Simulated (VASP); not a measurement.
The system is CeAl.

```
CELL_PARAMETERS angstrom
3.67336 0.00000 0.00000
0.00000 3.67336 0.00000
0.00000 0.00000 3.67336
ATOMIC_POSITIONS crystal
Ce 0.50000 0.50000 0.50000
Al 0.00000 0.00000 0.00000
```

The cell comes from a database or a generator and needn't be the stable form of this composition.

```yaml
Program: VASP 6.6.1
Task: single point
Functional: PBE
Potentials_or_basis: VASP PAW PBE potentials, release 64 (Ce, Al)
Cutoff: 520 eV
k_mesh: 7 × 7 × 7
Occupations: fermi-dirac, width 0.05 eV
Spin: collinear spin, ferromagnetic start
Starting_moments: "[1.0, 0.0] μB"
```

On this cell: pressure 0.3 GPa; largest force zero by symmetry; net moment 0.81 μB per cell; site moments Ce +0.68; Al +0.01 μB; band gap on the k mesh none (metal or under the smearing width).

The same run follows on a disturbed copy (atoms moved at random, drawn with an rms of 0.05 Å):

```
Ce Al
1.0
     3.67336    0.00000    0.00000
     0.00000    3.67336    0.00000
     0.00000    0.00000    3.67336
Ce Al
1 1
Direct
  0.49863 0.49847 0.48421
  0.01714 0.00097 0.00091
```

Question: What does the disturbed cell give?

Answer: The energy (extrapolated to zero smearing) moves by +7.9 meV/atom; pressure 0.4 GPa; largest force 0.346 eV/Å; net moment 0.81 μB per cell; site moments Ce +0.68; Al +0.01 μB; band gap on the k mesh none (metal or under the smearing width).

Forces in eV/Å, atoms in the order of the input:
```
Ce   0.256  0.035  0.231
Al  -0.256 -0.035 -0.231
```

Stress tensor (GPa, compression positive):
```
0.42 0.02 0.12
0.02 0.48 0.02
0.12 0.02 0.43
```

Caveats: the magnetic or orbital state may not be the lowest; spin-orbit coupling is left out, which moves the levels of the heavy elements; without U or exact exchange the f levels are misplaced, which can close gaps and shift moments and volumes.

Time and hardware: of two timed runs behind this (PBE single point; inputs of 2 atoms), the shorter needed 93 s of wall time and the longer 11 min, on one MPI rank of AMD EPYC 7R43 (Zen 3). Launch command: `mpirun -np 1 vasp_std > vasp.out`. The hosts were shared, so the times are rough.
